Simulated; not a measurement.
**Calculated 17O NMR of the central transition for NaH₃SO₅**

Cell: a COD entry whose atoms were relaxed with PBE, the cell held.

Space group Cc (No. 9); a = 7.7990, b = 7.7900, c = 8.0292 Å, β = 117.36°.

| site | Wyckoff | site symmetry | x | y | z |
| --- | --- | --- | --- | --- | --- |
| Na | 4a | 1 | 0.5161 | 0.9725 | 0.9913 |
| H3 | 4a | 1 | 0.6779 | 0.1962 | 0.2795 |
| H5 | 4a | 1 | 0.4664 | 0.2601 | 0.1983 |
| H7 | 4a | 1 | 0.1344 | 0.9602 | 0.5002 |
| S | 4a | 1 | 0.4994 | 0.6153 | 0.2444 |
| O11 | 4a | 1 | 0.8593 | 0.9762 | 0.1558 |
| O13 | 4a | 1 | 0.5893 | 0.6764 | 0.1285 |
| O15 | 4a | 1 | 0.1785 | 0.0330 | 0.4218 |
| O17 | 4a | 1 | 0.4228 | 0.7560 | 0.3120 |
| O19 | 4a | 1 | 0.5456 | 0.1555 | 0.2412 |

One atom of each set is listed; the run and its k-mesh use a cell of 20 atoms with edges of 5.51, 5.51, 8.03 Å.

Computed with an electronic-structure code: DFT, PBE, plane waves and PAW, scalar-relativistic, 420 eV cutoff, Γ-centred 4×4×3 k-points, Fermi–Dirac smearing 0.02 eV.

17O has I = 5/2 and Q = -25.58 mb (Pyykkö 2018); at 7.05 T its Larmor frequency is ν₀ = 40.7 MHz. Only the quadrupole interaction is simulated: positions count from each site's isotropic chemical shift, and J coupling is left out, as are shift anisotropy and dipolar coupling, which fast spinning averages.

**Question.** What does the 17O spectrum (fast magic-angle spinning) show for each site?

**Answer.** 

```json
{"site": "O11", "first shell": "1 S at 1.47 Å; also 1 H at 1.84 Å, 1 Na at 2.38 Å", "C_Q (MHz)": "-8.08", "η": "0.15", "P_Q (MHz)": "8.11", "δ_QIS (ppm)": "-238", "breadth (kHz)": "21.7"}
{"site": "O13", "first shell": "1 S at 1.48 Å; also 1 H at 1.63 Å, 1 Na at 2.51 Å", "C_Q (MHz)": "-8.25", "η": "0.08", "P_Q (MHz)": "8.25", "δ_QIS (ppm)": "-247", "breadth (kHz)": "22.1"}
{"site": "O15", "first shell": "1 H at 1.02 Å, 1 S at 1.60 Å, angle 112°; also 1 Na at 2.43 Å", "C_Q (MHz)": "-8.97", "η": "0.94", "P_Q (MHz)": "10.2", "δ_QIS (ppm)": "-377", "breadth (kHz)": "34.0"}
{"site": "O17", "first shell": "1 S at 1.47 Å; also 1 H at 1.86 Å, 1 Na at 2.47 Å", "C_Q (MHz)": "-8.11", "η": "0.03", "P_Q (MHz)": "8.11", "δ_QIS (ppm)": "-238", "breadth (kHz)": "20.9"}
{"site": "O19", "first shell": "2 H at 0.98 Å, angle 104°; also 2 Na at 2.35–2.38 Å", "C_Q (MHz)": "8.44", "η": "0.81", "P_Q (MHz)": "9.32", "δ_QIS (ppm)": "-315", "breadth (kHz)": "29.0"}
```

δ_QIS = −(ν_Q²/30ν₀²)[I(I+1) − 3/4](1 + η²/3) × 10⁶ ppm with ν_Q = 3|C_Q|/[2I(2I−1)]; it falls as 1/B₀² in ppm, and the breadth as 1/B₀ in kHz.

The broadest static pattern spans 115 kHz. The table holds for spinning faster than that; slower spinning leaves sidebands.

At O11, O13 and O17 V_zz points along its bond to S (within 4°) in each case.

Time and hardware: a run of the calculation behind this (20 atoms in its input) took 2.1 min (wall time) on one thread of Intel Xeon Platinum 8375C (Ice Lake). Launch command: `dft run input.yaml --threads 1 --pin off --max-ram 2560MiB --backend cpu --events-out ev --progress --plain --runs-dir out`. The host was shared, and the program was a development build.
